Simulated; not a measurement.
## MgAu under changes of volume

One of the cells (17.307 Å³/atom); the others are scaled copies at fixed shape and fractional positions:

```xyz
2
Lattice="3.2590 0.0000 0.0000 0.0000 3.2590 0.0000 0.0000 0.0000 3.2590" Properties=species:S:1:pos:R:3 pbc="T T T"
Au    0.0000    0.0000    0.0000
Mg    1.6295    1.6295    1.6295
```

* Program: an electronic-structure code
* Functional: PBE
* Potentials or basis: built-in PAW
* Cutoff: 420 eV (not typed: the program's choice for these potentials)
* k mesh: 8 × 8 × 8
* Occupations: fermi-dirac, width 0.05 eV
* Spin: no spin polarisation

```tsv
volume (Å³/atom)	energy over the lowest point (meV/atom)	pressure (GPa)
16.269	58.53	11.4
16.615	37.03	8.7
16.961	?	?
17.307	9.85	4.2
17.653	3.01	2.3
17.999	0.00	0.6
18.345	0.39	-0.9
```

Question: What does the run at 16.961 Å³/atom give?

Answer: Energy over the lowest point 21.01 meV/atom; pressure 6.3 GPa.

Worked out: A Birch-Murnaghan fit of order 3 (a polynomial in V^(-2/3)) to the other rows has its minimum at 18.13 Å³/atom with B0 = V·E''(V) = 79 GPa and B' = 5.2. It gives 21.01 meV/atom at 16.961 Å³/atom, against the run's 21.01, and -dE/dV = 6.2 GPa, against 6.3.

Energies are extrapolated to zero smearing.

Cost: 7 timed runs behind this (PBE single point; inputs of 2 atoms) needed 0.73 to 1 s of wall time each (median 0.76 s), on 2 threads of Arm Neoverse V1. Launch command: `dft run input.yaml --threads 2 --pin off --max-ram 5120MiB --backend cpu --events-out ev --progress --plain --runs-dir out`. The hosts were shared, so the times are rough. The program was a development build.
